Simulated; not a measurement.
AlBW: equation of state with PBE

Crystal: AlBW.

```
W Al B
1.0
     1.60298   -6.95870    0.00000
     1.60298    6.95870    0.00000
     0.00000    0.00000    3.10445
W Al B
2 2 2
Direct
  0.90958 0.09042 0.25000
  0.09042 0.90958 0.75000
  0.30014 0.69986 0.75000
  0.69986 0.30014 0.25000
  0.46548 0.53452 0.75000
  0.53452 0.46548 0.25000
```

The cell comes from a database or a generator and needn't be the stable form of this composition.

* Program: an electronic-structure code
* Task: equation of state
* Functional: PBE
* Potentials or basis: all-electron LAPW, scalar-relativistic
* Basis error allowed: 0.001 eV/atom
* k mesh: 9 × 9 × 9
* Occupations: fermi-dirac, width 0.05 eV
* Spin: no spin polarisation

```yaml
Equilibrium_volume: 11.71 Å³/atom
Bulk_modulus_at_fixed_shape_and_positions: 242 GPa
Pressure_derivative_of_the_bulk_modulus: 4.1
```

Energy against volume, from the lowest point:
```
volume (Å³/atom)  energy (meV/atom)
          10.850              54.34
          11.081              28.03
          11.312              10.75
          11.543               1.68
          11.774               0.00
          12.005               4.99
          12.236              16.04
```

All runs of the series together: 7.1 min on 4 threads of Arm Neoverse V1, on a shared host.

Caveat: the cell was scaled at fixed shape and fractional positions, which overstates the stiffness of a crystal with free parameters, most of all of layers and chains. Spin-orbit coupling is left out, which matters for the levels of W.
